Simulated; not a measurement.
## ZrGe2: single point with PBE

ZrGe2:

```xyz
6
Lattice="1.8946 -7.4875 0.0000 1.8946 7.4875 0.0000 0.0000 0.0000 3.7606" Properties=species:S:1:pos:R:3 pbc="T T T"
Zr    1.8506    5.9203    0.9309
Zr    1.9136   -5.8997    2.8517
Ge    1.8721    0.8677    0.9036
Ge    1.8729   -0.9391    2.7882
Ge    1.8998   -3.7491    0.9321
Ge    1.9064    3.7605    2.7754
```

The cell isn't the ideal one: atoms moved at random, drawn with an rms of 0.05 Å.

```yaml
Program: an electronic-structure code
Task: single point
Functional: PBE
Potentials_or_basis: built-in PAW
Cutoff: "420 eV (not typed: the program's choice for these potentials)"
k_mesh: 7 × 7 × 7
Occupations: fermi-dirac, width 0.05 eV
Spin: no spin polarisation
```

```
Pressure               : 4.8 GPa
Largest force          : 0.777 eV/Å
Band gap on the k mesh : none (metal or under the smearing width)
```

Forces on the atoms (eV/Å):
```
Zr   0.322  0.034 -0.252
Zr  -0.383 -0.212 -0.642
Ge   0.278  0.002  0.532
Ge  -0.120  0.257  0.186
Ge  -0.037  0.052 -0.069
Ge  -0.060 -0.133  0.245
```

Stress tensor (GPa, compression positive):
```
 5.03 -0.32  0.10
-0.32  4.06  0.01
 0.10  0.01  5.28
```

Levels at points of the mesh, in eV from the Fermi level:
```
           k point  band 37  band 38  band 39  band 40  band 41  band 42  band 43  band 44
(0.00, 0.00, 0.00)    -2.21    -1.98    -1.95    -0.23     1.19     1.40     1.51     1.87
```

Run time: 45 s on 2 threads of Intel(R) Xeon(R) CPU @ 2.80GHz (Skylake/Cascade Lake), with other jobs on the host, peak memory 0.88 GiB.
